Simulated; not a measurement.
Point defect: Cr on a W site in WS$_{2}$

All numbers below come from DFT PBE+D3(BJ), scalar-relativistic, plane waves, PAW. Run with 420 eV cutoff, 3×3×2 k-mesh, shifted by half a step, Gaussian smearing of 0.01 eV, collinear spin.

Host crystal, relaxed:

```
W S
1.0
     3.15412    0.00000    0.00000
    -1.57706    2.73155    0.00000
     0.00000    0.00000   12.14524
W S
2 4
Cartesian
  0.0000 1.8210 9.1072
  1.5771 0.9105 3.0381
  0.0000 1.8210 1.4633
  1.5771 0.9105 7.5325
  0.0000 1.8210 4.6128
  1.5771 0.9105 10.6819
```

Supercell of 24 atoms, rows in host cell vectors: -2 0 0; 0 -2 0; 0 0 1. Atoms relax at the host's cell from a start displaced at random by 0.05 Å near the defect, so other minima may exist. The cell is small, so energies carry finite-size errors of tenths of an eV. The host's Kohn–Sham gap is 0.88 eV.

Spin-orbit coupling is left out, which matters for the bands and energies of heavy elements. Starting moments were lost in some runs.

Defect: Cr on a W site, charge +1.

Command:

```bash
dft run input.yaml --threads 4 --pin off --max-ram 10240MiB --backend cpu --events-out ev --progress --plain --runs-dir out
```

The input:

```yaml
crystal:
  lattice:
    - [-6.3082356461, 0.0, 0.0]
    - [3.154117823, -5.4630923225, 0.0]
    - [0.0, 0.0, 12.1452389668]
  atoms:
    - { symbol: Cr, position: [0.3316708505, 0.162462348, 0.7494244283], spin: 3.0 }
    - { symbol: W, position: [0.3332300634, 0.6655291143, 0.7498639319] }
    - { symbol: W, position: [0.8334085814, 0.1657106706, 0.7498630446] }
    - { symbol: W, position: [0.8334047374, 0.6655302382, 0.7498624398] }
    - { symbol: W, position: [0.1669347225, 0.3316454518, 0.2498567762] }
    - { symbol: W, position: [0.1669367417, 0.8317110466, 0.2498569377] }
    - { symbol: W, position: [0.6668648083, 0.3316416815, 0.2498566914] }
    - { symbol: W, position: [0.6669080564, 0.8316641156, 0.2498570057] }
    - { symbol: S, position: [0.3335768549, 0.1649984268, 0.120216754] }
    - { symbol: S, position: [0.3334105616, 0.6649137792, 0.1200849854] }
    - { symbol: S, position: [0.8336616994, 0.1651641332, 0.1200870349] }
    - { symbol: S, position: [0.8336624991, 0.6649144273, 0.1200858951] }
    - { symbol: S, position: [0.1753288826, 0.3226084399, 0.6219355817] }
    - { symbol: S, position: [0.1700514987, 0.839219339, 0.6226326782] }
    - { symbol: S, position: [0.6552997487, 0.3286179633, 0.6246801125] }
    - { symbol: S, position: [0.6666806018, 0.8322569711, 0.6202278389] }
    - { symbol: S, position: [0.3335772842, 0.1649990265, 0.3794971626] }
    - { symbol: S, position: [0.3334106879, 0.6649138451, 0.3796293453] }
    - { symbol: S, position: [0.833661672, 0.1651647302, 0.3796270783] }
    - { symbol: S, position: [0.8336621715, 0.6649141303, 0.3796279557] }
    - { symbol: S, position: [0.1720112324, 0.3278057641, 0.8773932898] }
    - { symbol: S, position: [0.1764182111, 0.8413855946, 0.8759428197] }
    - { symbol: S, position: [0.653591118, 0.3271396264, 0.8760260736] }
    - { symbol: S, position: [0.6666824021, 0.8322591569, 0.8794975544] }
  host:
    lattice:
      - [3.154117823, 0.0, 0.0]
      - [-1.5770589115, 2.7315461613, 0.0]
      - [0.0, 0.0, 12.1452389668]
    atoms:
      - { symbol: W, position: [0.3333333333, 0.6666666667, 0.7498541533] }
      - { symbol: W, position: [0.6666666667, 0.3333333333, 0.2501458467] }
      - { symbol: S, position: [0.3333333333, 0.6666666667, 0.1204864599] }
      - { symbol: S, position: [0.6666666667, 0.3333333333, 0.6201982712] }
      - { symbol: S, position: [0.3333333333, 0.6666666667, 0.3798017288] }
      - { symbol: S, position: [0.6666666667, 0.3333333333, 0.8795135401] }
total_charge: 1
basis:
  ecutwfc: 420
  xc_grid: 2
kpoints:
  mp_grid: { grid: [3, 3, 2], shift: [0.0, 0.0, 0.5] }
hamiltonian:
  xc: pbe
  dispersion: d3bj
scf:
  occupations: { method: gaussian, width: 0.01 }
output:
  forces: true
  stress: false
  eigenvalues: true
  populations: true
  charged_corrections:
    defect_position: [0.33333333, 0.16666667, 0.74985415]
    epsilon: [[14.1708, 0.0, 0.0], [0.0, 14.1708, 0.0], [0.0, 0.0, 6.6521]]
  write_density: true
  write_potential: true
  elf: true
  volumetric_format: npy
magnetization:
  spin_polarized: true
relax:
  adjacent_minimum: "off"
  f_tol: 0.025
  max_steps: 45
```

From the output:

```
Warning: RAYON_NUM_THREADS=4 ignored (pool sized by the plan → 4); use --threads N
Crystal: 24 atoms, lattice volume = 418.555 Å³
Basis set: ecut = 420 eV, 8237 PW (Γ), exchange–correlation on 90×90×180 points (8 copies of the dense FFT grid, shifted against one another)
Bands: 129, of which v1, the nominal top of the filled ones, is band 104 counted from 1 (103 counted from 0)
Symmetry: 1 space group operations
Space group: P1 (ITA 1), of the structure as read, at distance tolerance 7.5e-5 Å
k-points: 9 of 18 (time reversal used)
relax step   1: F+E_penalty+E_count = -90544.49054265 eV  Δ(F+E_penalty+E_count) = +0.000e0 eV  max|allowed force component| = 4.942e-1 eV/Å  Δτ_max = 0.0000 Å
relax step   2: F+E_penalty+E_count = -90544.51919334 eV  Δ(F+E_penalty+E_count) = -2.865e-2 eV  max|allowed force component| = 2.338e-1 eV/Å  Δτ_max = 0.0675 Å
relax step   3: F+E_penalty+E_count = -90544.52644869 eV  Δ(F+E_penalty+E_count) = -7.255e-3 eV  max|allowed force component| = 6.187e-3 eV/Å  Δτ_max = 0.0219 Å
relax step   4: F+E_penalty+E_count = -90544.52644968 eV  Δ(F+E_penalty+E_count) = -9.939e-7 eV  max|allowed force component| = 6.087e-3 eV/Å  Δτ_max = 0.0000 Å
SCF converged after 6 iterations
Free energy (F): -90544.526450 eV
E sigma→0 (E₀):  -90544.526135 eV
Fermi energy:    10.878241 eV
```

The relaxation gained 0.04 eV in 4 steps. It took 5.9 min on 4 threads of AMD EPYC 7R43 64-Core Processor (Zen 3), with other jobs on the host, peak memory 1.8 GiB.